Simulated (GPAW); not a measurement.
Runs of GPAW 26.7.0 on GaN. Symmetry: P6_3mc, No. 186, hexagonal system. Conventional cell: a = 3.180 Å, b = 3.180 Å, c = 5.166 Å, α = 90.00°, β = 90.00°, γ = 120.00°. Ga (site symmetry 3m) has 4 N at 1.94 to 1.95 Å as nearest neighbours. Around N (site symmetry 3m) lie 4 Ga at 1.94 to 1.95 Å. 

```csv
task,level,potentials or basis,spin,cell,k mesh,cutoff (eV),smearing,maxiter,optimizer,fmax,max steps,eigensolver,other keys,gap on the mesh (eV),pressure (GPa),relaxed volume (Å³/atom),largest force (eV/Å)
single point,PBE,"GPAW PAW data sets (gpaw-data 1.2.1), pw",off,as given,8 × 8 × 4,600,fermi-dirac 0.05 eV,120,-,-,-,-,-,2.05,9.7,-,0.18
relaxation of cell and atoms,r2SCAN,"GPAW PAW data sets (gpaw-data 1.2.1), pw",off,relaxed,7 × 7 × 4,800,fermi-dirac 0.05 eV,150,LBFGS,0.01 eV/Å,100,-,-,2.33,0.0,11.67,0.01
relaxation of cell and atoms,TPSS+D3,"GPAW PAW data sets (gpaw-data 1.2.1), pw",off,relaxed,7 × 7 × 4,800,fermi-dirac 0.05 eV,150,FIRE,0.02 eV/Å,40,davidson,-,1.66,0.1,(b),0.01
relaxation of cell and atoms,SOGGA,"PAW data sets generated in the run's folder for this functional, pw",off,relaxed to 1 GPa,7 × 7 × 4,800,fermi-dirac 0.05 eV,150,FIRE,0.02 eV/Å,40,-,-,1.80,1.1,-,-
dielectric tensor,PBE,"GPAW PAW data sets (gpaw-data 1.2.1), pw",off,as given,8 × 8 × 4,600,fermi-dirac 0.001 eV,150,-,-,-,-,-,2.05,-,-,-
single point,PBE,"GPAW PAW data sets (gpaw-data 1.2.1), pw",off,as given,12 × 12 × 7,800,fermi-dirac 0.05 eV,50,-,-,-,-,"several, not listed",2.09,15.3,-,0.18
band structure,r2SCAN,"GPAW PAW data sets (gpaw-data 1.2.1), pw","SOC, no magnetisation",as given,7 × 7 × 4,800,fermi-dirac 0.05 eV,150,-,-,-,-,-,(a),7.2,-,0.18
```

Q: Estimate the missing entries.

A: (a) 2.54; (b) 11.83.

Caveats: the data sets keep Ga 3d, Li 1s and Be 1s frozen, and some such compounds lay over 1.5 % in volume off other programs (some runs); the real-space grid changes only in steps as the cell moves (some runs); the PAW data sets were made with another functional, which shifts forces and pressure a little (some runs); the cutoff is short for stress and forces, so pressures can be off by a GPa or more (some runs); the long-wavelength limit can be off by a per cent or two (some runs); an odd mesh through Γ misses points on the zone boundary, where band edges often lie (some runs); so large a pressure means that the cell lies far from this level's equilibrium, or that cutoff or potentials fall short (some runs).

A k mesh can miss the band edges, and rows without SOC leave out spin-orbit coupling on Ga.

Time and hardware: 7 timed runs behind this (inputs of 4 atoms) needed 39 s to 33 min of wall time each (median 3.2 min), on one thread of various Arm Neoverse and Intel Xeon processors. For example: PBE single point (2 runs), 39 to 62 s each; r2SCAN band structure, 2 min; SOGGA cell relaxation, 3.2 min; r2SCAN cell relaxation, 12 min; TPSS+D3 cell relaxation, 15 min. The times give a sense of scale, and aren't a controlled comparison. The hosts were shared with other jobs, which can slow a run.
